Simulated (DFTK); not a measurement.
**Rb under changes of volume**

One of the cells (88.043 Å³/atom); the others are scaled copies at fixed shape and fractional positions:

```xyz
1
Lattice="-2.8025 2.8025 2.8025 2.8025 -2.8025 2.8025 2.8025 2.8025 -2.8025" Properties=species:S:1:pos:R:3 pbc="T T T"
Rb    0.0000    0.0000    0.0000
```

| Quantity | Value |
| --- | --- |
| Program | DFTK 0.8.2 |
| Functional | BLYP |
| Potentials or basis | dojo.nc.sr.pbe.v0_4_1.standard.upf (PBE) |
| Cutoff | 626 eV |
| k mesh | 6 × 6 × 6 |
| Occupations | fermi-dirac, width 0.05 eV |
| Spin | no spin polarisation |

| volume (Å³/atom) | energy over the lowest point (meV/atom) | pressure (GPa) |
| --- | --- | --- |
| 82.761 | 16.37 | 0.5 |
| 84.522 | 11.74 | 0.4 |
| 86.283 | 7.96 | 0.3 |
| 88.043 | 4.97 | 0.2 |
| 89.804 | ? | ? |
| 91.565 | 1.05 | 0.1 |
| 93.326 | 0.00 | 0.1 |

Q: What does the run at 89.804 Å³/atom give?

A: Energy over the lowest point 2.68 meV/atom; pressure 0.2 GPa.

Worked out: A Birch-Murnaghan fit of order 3 (a polynomial in V^(-2/3)) to the other rows has its minimum at 96.04 Å³/atom, just outside them, with B0 = V·E''(V) = 2.3 GPa and B' = 4.0. It gives 2.69 meV/atom at 89.804 Å³/atom, against the run's 2.68, and -dE/dV = 0.2 GPa, against 0.2.

Energies are extrapolated to zero smearing.

Caveats: the minimum lies near or beyond the end of the volumes run; the potentials were made for another functional, which shifts forces and pressure.

Time and hardware: 7 timed runs behind this (BLYP single point) needed 23 to 25 s of wall time each (median 24 s), on one thread of Intel Xeon Platinum 8488C (Sapphire Rapids). Launch command: `julia --threads=1 run.jl`. The hosts were shared with other jobs, which can slow a run.
